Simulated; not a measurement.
Runs of the program on CsBr. Symmetry: Fm-3m, No. 225, cubic system. The conventional cell has a = 7.322 Å, b = 7.322 Å, c = 7.322 Å, α = 90.00°, β = 90.00°, γ = 90.00°. Cs (site symmetry m-3m) is surrounded by 6 Br at 3.66 Å. Br (site symmetry m-3m) has 6 Cs at 3.66 Å as nearest neighbours. The cell comes from a database or a generator and needn't be the stable form of this composition.

| task | level | potentials or basis | spin | cell | k mesh | cutoff (eV) | smearing | driver | md | temperature | timestep | steps | other keys | mesh quality | gap on the mesh (eV) | pressure (GPa) |
| --- | --- | --- | --- | --- | --- | --- | --- | --- | --- | --- | --- | --- | --- | --- | --- | --- |
| electron localisation function | r2SCAN0+D3(BJ) | built-in PAW | SOC, no magnetisation | as given | 3 × 3 × 3 | 500 | fermi-dirac 0.05 eV | chain | - | - | - | - | - | coarse | 6.27 | -0.5 |
| electron localisation function | r2SCAN0+D3(BJ) | built-in PAW | SOC, no magnetisation | as given | 3 × 3 × 3 | 500 | fermi-dirac 0.05 eV | - | - | - | - | - | - | coarse | 6.27 | -0.5 |
| relaxation of cell and atoms | RPBE | built-in PAW | SOC, no magnetisation | relaxed | 6 × 6 × 6 | 420 | methfessel-paxton 0.15 eV | chain | - | - | - | - | basis.ecutrho_ratio = 6 | not flagged | 4.16 | 0.0 |
| projected density of states | PBE-EpsX | PseudoDojo standard | off | as given | 4 × 4 × 4 | 680 | fermi-dirac 0.025 eV | chain | - | - | - | - | - | not flagged | (a) | 0.1 |

Problem. Fill in the values left out.

Solution. (a) 7.29.

Caveats: some runs use coarse meshes; the thresholds are loose for stress (some runs); odd divisions of the mesh miss points on the zone boundary, where band edges often lie, so the gap on the mesh can be too wide (some runs); the dispersion damping was fitted for another functional or another form of the correction (some runs); the potentials were made for another functional, which shifts forces and pressure (some runs); the PAW data sets were made with another functional, which shifts forces and pressure a little (some runs); the PAW data sets come from PBE, with cores solved anew for the run's functional, which leaves a small shift of forces and pressure (some runs); spin-orbit coupling is left out, which moves the levels of the heavy elements (some runs).

A k mesh can miss the band edges, and rows without SOC leave out spin-orbit coupling on Br, Cs.

Timing: 4 timed runs behind this (inputs of 2 atoms) needed 21 to 75 s of wall time each, on 2 threads of Arm Neoverse V1. Among them: RPBE cell relaxation with spin-orbit coupling, 21 s. The hosts were shared with other jobs. The program was a development build.
